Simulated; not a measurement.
Clean, relaxed (111) surface of Rh, space group Fm-3m (No. 225) (top face towards +c; atoms held fixed, by place in the list: 1, 2, 3, 4, 5, 6, 7, 8):

```yaml
crystal:
  lattice:
    - [5.36480, 0.00000, 0.00000]
    - [-2.68240, 4.64605, 0.00000]
    - [0.00000, 0.00000, 23.57051]
  atoms:
    - { symbol: Rh, position: [0.33333, 0.16667, 0.36062] }
    - { symbol: Rh, position: [0.33333, 0.66667, 0.36062] }
    - { symbol: Rh, position: [0.83333, 0.16667, 0.36062] }
    - { symbol: Rh, position: [0.83333, 0.66667, 0.36062] }
    - { symbol: Rh, position: [0.66667, 0.33333, 0.45354] }
    - { symbol: Rh, position: [0.66667, 0.83333, 0.45354] }
    - { symbol: Rh, position: [0.16667, 0.33333, 0.45354] }
    - { symbol: Rh, position: [0.16667, 0.83333, 0.45354] }
    - { symbol: Rh, position: [0.00000, 0.50000, 0.54485] }
    - { symbol: Rh, position: [0.00000, 0.00000, 0.54485] }
    - { symbol: Rh, position: [0.50000, 0.50000, 0.54485] }
    - { symbol: Rh, position: [0.50000, 0.00000, 0.54485] }
    - { symbol: Rh, position: [0.33333, 0.66667, 0.63707] }
    - { symbol: Rh, position: [0.33333, 0.16667, 0.63707] }
    - { symbol: Rh, position: [0.83333, 0.66667, 0.63707] }
    - { symbol: Rh, position: [0.83333, 0.16667, 0.63707] }
```

Method: DFT PBE+D3(BJ), scalar-relativistic, plane waves, PAW. Cutoff 420 eV; k points 6×6×1 on the computed 16-atom cell (Γ-centred); Gaussian smearing, width 0.10 eV; no spin polarisation. The cell repeats along c with a dipole correction in the vacuum.

The adsorption energy is E(slab + adsorbate) − E(slab) − E(free adsorbate, spin-polarised where open-shell). With the adsorbate the cell is lengthened along c to keep the vacuum.

Task: H$_{2}$S is put at the hollow (Rh-Rh-Rh) at (0.17, 0.33) site, one adsorbate per 24.9 Å². What structure does it relax to?

Result: E_ads = -1.16 eV. Contacts: S–Rh 2.26 Å. Bonds within the adsorbate: S–H 1.37 Å, S–H 1.37 Å.

```yaml
crystal:
  lattice:
    - [5.36480, 0.00000, 0.00000]
    - [-2.68240, 4.64605, 0.00000]
    - [0.00000, 0.00000, 26.02051]
  atoms:
    - { symbol: Rh, position: [0.33333, 0.16667, 0.32667] }
    - { symbol: Rh, position: [0.33333, 0.66667, 0.32667] }
    - { symbol: Rh, position: [0.83333, 0.16667, 0.32667] }
    - { symbol: Rh, position: [0.83333, 0.66667, 0.32667] }
    - { symbol: Rh, position: [0.66667, 0.33333, 0.41084] }
    - { symbol: Rh, position: [0.66667, 0.83333, 0.41084] }
    - { symbol: Rh, position: [0.16667, 0.33333, 0.41084] }
    - { symbol: Rh, position: [0.16667, 0.83333, 0.41084] }
    - { symbol: Rh, position: [0.99945, 0.49900, 0.49401] }
    - { symbol: Rh, position: [0.99953, 0.00047, 0.49401] }
    - { symbol: Rh, position: [0.50004, 0.50003, 0.49316] }
    - { symbol: Rh, position: [0.49994, 0.99997, 0.49398] }
    - { symbol: Rh, position: [0.33362, 0.66568, 0.57670] }
    - { symbol: Rh, position: [0.33358, 0.16794, 0.57673] }
    - { symbol: Rh, position: [0.83299, 0.66647, 0.57667] }
    - { symbol: Rh, position: [0.83281, 0.16642, 0.58214] }
    - { symbol: S, position: [0.83248, 0.16594, 0.66904] }
    - { symbol: H, position: [0.62899, 0.23805, 0.68214] }
    - { symbol: H, position: [0.64895, 0.88451, 0.68219] }
```

Each end is the local minimum or symmetric point that its start leads to. The slab is only 6.6 Å thick, so the energies aren't converged with thickness.

Wall time of the runs, where recorded: PBE+D3(BJ) cell relaxation, 2.8 s on 4 threads; PBE+D3(BJ) relaxation (4 runs, 3 to 19 atoms), 29 s to 8.3 min each on 1 to 4 threads. They ran on Arm Neoverse V1 or Intel Xeon 6975P-C (Granite Rapids), where recorded. Launch command of the longest: `dft run input.yaml --threads 4 --pin off --max-ram 10240MiB --backend cpu --events-out ev --progress --plain --runs-dir out`. This isn't a like-for-like benchmark. Some hosts were shared, and the program was a development build.
